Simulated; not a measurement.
Field gradients at the nuclei in CaBi6P4O20

The cell is a computed structure from the Materials Project (it need not be an observed phase).

Space group P-1 (No. 2); a = 6.9886, b = 7.7034, c = 9.3190 Å, α = 107.08°, β = 93.52°, γ = 112.48°.

| site | Wyckoff | site symmetry | x | y | z |
| --- | --- | --- | --- | --- | --- |
| Ca | 1c | -1 | 0.0000 | 0.5000 | 0.0000 |
| Bi2 | 2i | 1 | 0.8092 | 0.8035 | 0.3226 |
| Bi3 | 2i | 1 | 0.3360 | 0.6317 | 0.5134 |
| Bi4 | 2i | 1 | 0.4332 | 0.2904 | 0.0847 |
| P8 | 2i | 1 | 0.3408 | 0.8894 | 0.2518 |
| P10 | 2i | 1 | 0.9487 | 0.2337 | 0.2389 |
| O12 | 2i | 1 | 0.4480 | 0.4723 | 0.6375 |
| O13 | 2i | 1 | 0.1487 | 0.9991 | 0.8325 |
| O14 | 2i | 1 | 0.3459 | 0.8121 | 0.0793 |
| O15 | 2i | 1 | 0.2251 | 0.6855 | 0.7596 |
| O16 | 2i | 1 | 0.5173 | 0.8753 | 0.3520 |
| O17 | 2i | 1 | 0.8909 | 0.6714 | 0.8543 |
| O19 | 2i | 1 | 0.0537 | 0.2976 | 0.4102 |
| O20 | 2i | 1 | 0.6353 | 0.8912 | 0.6941 |
| O25 | 2i | 1 | 0.8794 | 0.2522 | 0.7299 |
| O26 | 2i | 1 | 0.3176 | 0.4089 | 0.9047 |

One atom of each set is listed.

Method: Kohn–Sham DFT, PBE, plane waves and PAW, scalar-relativistic, 420 eV cutoff, Γ-centred 4×3×3 k-points, Fermi–Dirac smearing 0.02 eV.

C_Q = eQV_zz/h, which is 24.18 MHz for Q = 1 b and V_zz = 10²¹ V/m²; η = (V_xx − V_yy)/V_zz.

Ca-43: I = 7/2, Q = -40.80 mb; ²⁰⁹Bi: I = 9/2, Q = -516.0 mb; ¹⁷O: I = 5/2, Q = -25.58 mb. Quadrupole moments are those of Pyykkö's year-2017 table.

Problem. Which values are expected at the nuclei?

Solution. 

```tsv
site	atoms	first shell	V_zz (10²¹ V/m²)	η	C_Q (MHz)
Ca	1	8 O at 2.42–2.70 Å	2.15	0.71	-2.12
Bi2	2	5 O at 2.14–2.42 Å	-53.1	0.41	662
Bi3	2	5 O at 2.22–2.44 Å; also 1 O at 2.73 Å	-34.9	0.37	436
Bi4	2	8 O at 2.27–2.78 Å	-27.8	0.34	347
P8	2	4 O at 1.55–1.56 Å	-0.94	0.30	–
P10	2	4 O at 1.55–1.56 Å	0.57	0.72	–
O12	2	4 Bi at 2.22–2.56 Å	-2.46	0.71	1.52
O13	2	1 P at 1.56 Å; also 2 Bi at 2.34–2.73 Å	8.87	0.68	-5.49
O14	2	1 P at 1.55 Å; also 1 Bi at 2.42 Å, 1 Ca at 2.54 Å	8.71	0.13	-5.39
O15	2	1 P at 1.56 Å; also 2 Bi at 2.44–2.63 Å, 1 Ca at 3.18 Å	8.54	0.48	-5.28
O16	2	1 P at 1.56 Å; also 3 Bi at 2.32–3.33 Å	9.33	0.28	-5.77
O17	2	1 P at 1.55 Å; also 1 Ca at 2.42 Å, 1 Bi at 2.47 Å	8.94	0.33	-5.53
O19	2	1 P at 1.56 Å; also 4 Bi at 2.42–3.33 Å	8.15	0.61	-5.04
O20	2	1 P at 1.55 Å; also 2 Bi at 2.37–2.78 Å	8.44	0.40	-5.22
O25	2	1 P at 1.56 Å; also 2 Bi at 2.42–3.16 Å, 1 Ca at 2.53 Å	8.66	0.12	-5.36
O26	2	3 Bi at 2.14–2.37 Å, 1 Ca at 2.70 Å	-5.81	0.73	3.60
```

At O13, O14, O15, O16, O17 and O19 and others V_zz points along its bond to P (within 12°) in each case. At Bi2 V_zz points along its shortest bond, to O (within 11°).

P has no stable isotope with a ground-state quadrupole moment in the table, so no C_Q is given.

Spin–orbit coupling is left out, which by the program's warning shifts gradients at and beside heavy atoms such as Bi by some per cent, and by up to a factor of two.

Time and hardware: the run behind this (31 atoms in its input) took 2.2 min of wall time on one thread of Arm Neoverse V2, with a peak memory of 1.3 GiB. Launch command: `dft run input.yaml --threads 1 --pin off --max-ram 3072MiB --backend cpu --events-out ev --progress --plain --runs-dir out`. The host was shared, so the time is rough. The program was a development build.
